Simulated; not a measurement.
# FeClO (Pmmn): equation of state

One table from this session's results is given with a row withheld; the runs are named, their logs left out.

The COD entry's cell or inner coordinates are ideal or old and differ from later refinements, so a difference from it is no clean test against experiment.

Computed with an electronic-structure code (DFT PBE, scalar-relativistic, plane waves, PAW, unless a step's input says otherwise).

The runs add the D3(BJ) dispersion term to the functional named.

## The starting structure

Symmetry: Pmmn, No. 59, orthorhombic system. The conventional cell has a = 3.357 Å, b = 3.674 Å, c = 8.075 Å, α = 90.00°, β = 90.00°, γ = 90.00°. Fe (site symmetry mm2) has 4 O at 1.94 to 2.21 Å and 2 Cl at 2.37 Å as nearest neighbours. Cl (site symmetry mm2) has 2 Fe at 2.37 Å as nearest neighbours. O (site symmetry mm2) is surrounded by 4 Fe at 1.94 to 2.21 Å.

As a file:

```cif
data_structure
_symmetry_space_group_name_H-M 'Pmmn:1'
_symmetry_Int_Tables_number 59
_cell_length_a 3.3571
_cell_length_b 3.6737
_cell_length_c 8.0747
_cell_angle_alpha 90.000
_cell_angle_beta 90.000
_cell_angle_gamma 90.000
_cell_volume 99.59
loop_
_atom_site_label
_atom_site_type_symbol
_atom_site_symmetry_multiplicity
_atom_site_Wyckoff_symbol
_atom_site_fract_x
_atom_site_fract_y
_atom_site_fract_z
_atom_site_occupancy
Fe1 Fe 2 b 0.00000 0.50000 0.12653 1
Cl1 Cl 2 a 0.50000 0.50000 0.33365 1
O1 O 2 a 0.50000 0.50000 0.94933 1
```

An earlier run at PBE left this cell at 16.598 Å³/atom and -0.04 GPa (8×8×4 mesh). The large moments point both ways and cancel.

Volume factors to run: 0.980, 1.020, 0.960, 1.040.

The first run:

input.yaml

```yaml
crystal:
  lattice:
    - [3.3345846538, 0.0, 0.0]
    - [0.0, 3.6490921237, 0.0]
    - [0.0, 0.0, 8.0205033605]
  atoms:
    - { symbol: Fe, position: [0.0, 0.5, 0.1265334165], spin: 3.9 }
    - { symbol: Fe, position: [0.5, 0.0, 0.8734666577], spin: -3.9 }
    - { symbol: Cl, position: [0.5, 0.5, 0.3336473361] }
    - { symbol: Cl, position: [0.0, 0.0, 0.6663525812] }
    - { symbol: O, position: [0.5, 0.5, 0.9493316602] }
    - { symbol: O, position: [0.0, 0.0, 0.0506683482] }
basis:
  ecutwfc: 420
  ecutrho_ratio: 4
kpoints:
  mp_grid: { grid: [8, 8, 4] }
hamiltonian:
  xc: pbe
  dispersion: d3bj
scf:
  occupations: { method: gaussian, width: 0.05 }
output:
  forces: true
  stress: true
  eigenvalues: true
  populations: true
magnetization:
  spin_polarized: true
relax:
  f_tol: 0.01
  max_steps: 40
  cell: { stress_tol: 0.1, fix: [volume] }
```

Command:

```bash
$ dft run input.yaml --threads 4 --pin off --max-ram 10240MiB --backend cpu --events-out ev --progress --plain --runs-dir out
```

Steps of the session up to this table: Volume × 0.980; Volume × 1.020; Scaling the volume by 0.960; Scaling the volume by 1.040.

One of the session's tables, all rows but one given; the rest of the session is left out.

It belongs to the step «The fit». 

| volume (Å³/atom) | energy (meV/atom) | pressure (GPa) | moment of atom 1 (μB) |
| --- | --- | --- | --- |
| 15.934 | 2.67 | 1.48 | 3.52 |
| 16.266 | 0.57 | 0.64 | 3.53 |
| 16.598 | 0.00 | -0.04 | 3.54 |
| 16.930 | ? | ? | ? |
| 17.262 | 1.85 | -0.78 | 3.56 |

Q: Estimate the row for volume (Å³/atom) = 16.930 from the others.

Worked estimate for «energy (meV/atom)». A straight line through the neighbours (16.598, 0.00) and (17.262, 1.85) gives 0.00 + (1.85 − 0.00) × (16.930 − 16.598) / (17.262 − 16.598) = 0.93; a parabola fitted to 3 rows on both sides gives 0.43.

The run gave: energy (meV/atom): 0.54; pressure (GPa): -0.49; moment of atom 1 (μB): 3.55. In «energy (meV/atom)» the line misses by +0.39 and the parabola by -0.11.

Caveats from the session: Warnings in the runs' records: dispersion switch in reach, relaxed geometry near dispersion switch, stability check not made.

Cost: 5 of the runs behind this (inputs of 6 atoms) took 1.7 to 4.8 min of wall time each (median 2.9 min), on 4 threads of Intel Xeon Platinum 8259CL (Skylake/Cascade Lake). The hosts were shared, so the times are rough. The program was a development build.
